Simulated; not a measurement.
# BN (P6_3/mmc): frozen displacement of one atom, by script

A script is to give a frozen displacement of one atom; the system is BN (P6_3/mmc).

The COD entry's cell or inner coordinates are ideal or old and differ from later refinements, so a difference from it is no clean test against experiment.

Program: the Python package of the program. Level of theory: DFT LDA, plane waves, PAW. These are calculated values, not measurements.

### 1 The structure

The structure is hexagonal, space group P6_3/mmc (No. 194). The conventional cell has a = 2.498 Å, b = 2.498 Å, c = 6.636 Å, α = 90.00°, β = 90.00°, γ = 120.00°. B (site symmetry -6m2) is surrounded by 3 N at 1.44 Å. N (site symmetry -6m2) is surrounded by 3 B at 1.44 Å.

bn.xyz, read by the script:

```xyz
4
Lattice="2.49824 0.0 0.0 -1.24912 2.1635393 0.0 0.0 0.0 6.6357" Properties=species:S:1:pos:R:3 pbc="T T T"
B    -0.00000000    1.44235954    1.65892500
B     1.24912000    0.72117977    4.97677500
N    -0.00000000    1.44235954    4.97677500
N     1.24912000    0.72117977    1.65892500
```

### 2 Script

The input, bn_push.py:

```python
'''Energy and force of BN as one atom is pushed off its site.'''

import warnings

import dft as az
import numpy as np

warnings.simplefilter('ignore', az.DeckWarning)

system = az.Crystal.from_extxyz('bn.xyz')

inverse = np.linalg.inv(np.array(system.lattice.vectors))
home = np.array(system.sites[0].position)
values = np.linspace(-0.05, 0.05, 5)
energies, pulls = [], []
for shift in values:
    moved = system.move(0, to=home + shift * inverse[0])
    base = (
        moved.calculation()
        .functional('lda')
        .pseudopotentials('paw')
        .kpoints(7, 7, 3)
        .occupations('fixed')
        .scf(tolerance=1e-07)
        .forces()
    )
    r = base.run(threads=1).report
    energies.append(r['free_energy_ev'])
    pulls.append(r['forces_ev_ang'][0][0])

# the force is minus the slope of the free energy
print('shift (A)   dE (eV)   force along x (eV/A)')
for shift, e, f in zip(values, energies, pulls):
    print(f'{shift:8.3f} {e - energies[2]:10.5f} {f:12.4f}')
print(f'stiffness from energies {2 * np.polyfit(values, energies, 2)[0]:.3f}, from forces {-np.polyfit(values, pulls, 1)[0]:.3f} eV/A^2')
```

### 3 The run

Run with:

```console
$ python bn_push.py
```

**Question.** How stiff is this displacement, and do energies and forces agree?

As calculated:

| quantity | value |
| --- | --- |
| runs compared | 5 |
| range of energy | 13.06 meV/atom |
| lowest point, shift of atom 1 from run 1 (Å) | 0.050 |

**Reading.** The curvature of the energy gives 41.805 eV/Å² and the slope of the force 41.829 eV/Å², a positive curvature. Reading the output:
- Of the deposited cell: the entry's cell lengths or inner coordinates differ somewhat from later room-temperature determinations.
- All periodic images of the atom move with it, so the curvature is one diagonal element of the zone-centre force constants and no normal mode; a positive value doesn't exclude soft modes in which several atoms move.

**Sources of the measured values.**

Q: Is the gap direct or indirect, and at what energy does it appear?

A: In bulk crystals it is indirect. Photoluminescence at 8 K from crystals grown at high pressure and temperature shows phonon-assisted lines at 5.76, 5.79, 5.86 and 5.89 eV, which the authors take as proof of an indirect gap [3]. Reflectance of a bulk crystal at 10 K has a maximum at 6.1 eV, assigned to direct excitons [6]. A film laid down on sapphire by pulsed laser deposition absorbs most strongly near 214 nm at room temperature, and a Tauc plot was read as a direct gap of about 5.95 eV [8]. That reading is doubtful as a band gap, since the Tauc construction assumes band-to-band absorption without excitonic effects and the edge here is strongly excitonic. An exciton lies below the quasiparticle gap of its own kind, direct or indirect, by its binding energy, some tenths of an eV, and the phonon-assisted lines lie lower still by the energy of the emitted phonon.

Q: How wide are the valence bands?

A: Angle-resolved photoemission at 25 K, on a bulk-like flake exfoliated onto Nb-doped TiO₂, gives 6.8 eV for the π band and 19.4 eV for the π and σ bands together [5].

Q: What are the zone-centre phonon frequencies?

A: The high-frequency in-plane E₂g Raman mode lies at 1366.6 ± 0.2 cm⁻¹ as a mean over six bulk crystals [1], and at 1365.46 ± 0.04 cm⁻¹ in a floating-zone crystal of natural isotopic composition at 295 K [2]. The difference of 1.1 cm⁻¹ exceeds both stated errors and may come from spectrometer calibration. The interlayer shear mode of the same floating-zone crystal is at 51.78 ± 0.09 cm⁻¹ [2]. The infrared-active in-plane E₁u TO mode, fitted to room-temperature reflectance of three epitaxial films on sapphire between 8 and 60 nm thick, falls between 1367.15 and 1368.66 cm⁻¹ [7]; strain may contribute to this spread.

Q: How strongly do the layers bind?

A: Force microscopy on small mesas in ambient air at room temperature gives a cohesion energy of 0.326 ± 0.026 J/m² when the layers are pulled apart and 0.372 ± 0.015 J/m² when they are sheared [4]. The authors suggest that a little friction raises the shear result [4]. The first value is therefore the better one to set beside a calculated interlayer binding energy.

Q: What does pressure do?

A: Earlier work quoted in [3] found that the absorption edge moves down by 36 ± 1 meV/GPa up to 2.3 GPa. Other earlier measurements, also quoted there, show the high- and low-frequency E₂g modes rising by about 4 and 5 cm⁻¹/GPa between 0 and 11 GPa, and place the change to wurtzite BN near 13 GPa [3]. That pressure probably marks a kinetic onset on compression, so it is not a test of the enthalpy crossing between the two phases.

Sources

[1] "Raman Signature and Phonon Dispersion of Atomically Thin Boron Nitride" (2020, arXiv:2008.01656)
[2] "Growth of hexagonal BN crystals by traveling-solvent floating zone" (2024, arXiv:2412.17195)
[3] "Spontaneous emission of color centers at 4eV in hexagonal boron nitride under hydrostatic pressure" (2019, arXiv:1905.07985)
[4] "Direct measurements of interfacial adhesion in 2D materials and van der Waals heterostructures in ambient air" (2020, doi:10.1038/s41467-020-19411-7)
[5] "Electronic Structure of Exfoliated and Epitaxial Hexagonal Boron Nitride" (2018, arXiv:1807.11252)
[6] "Direct band-gap crossover in epitaxial monolayer boron nitride" (2019, doi:10.1038/s41467-019-10610-5)
[7] "Temperature induced giant shift of phonon energy in epitaxial boron nitride layers" (2022, arXiv:2204.12905)
[8] "Unidirectional domain growth of hexagonal boron nitride thin films" (2022, arXiv:2208.09469)

Time and hardware: 6 timed runs behind this (inputs of 4 atoms) took 0.7 to 14 s of wall time each (median 2.9 s), on one thread of Arm Neoverse N1. The hosts were shared, and the program was a development build.
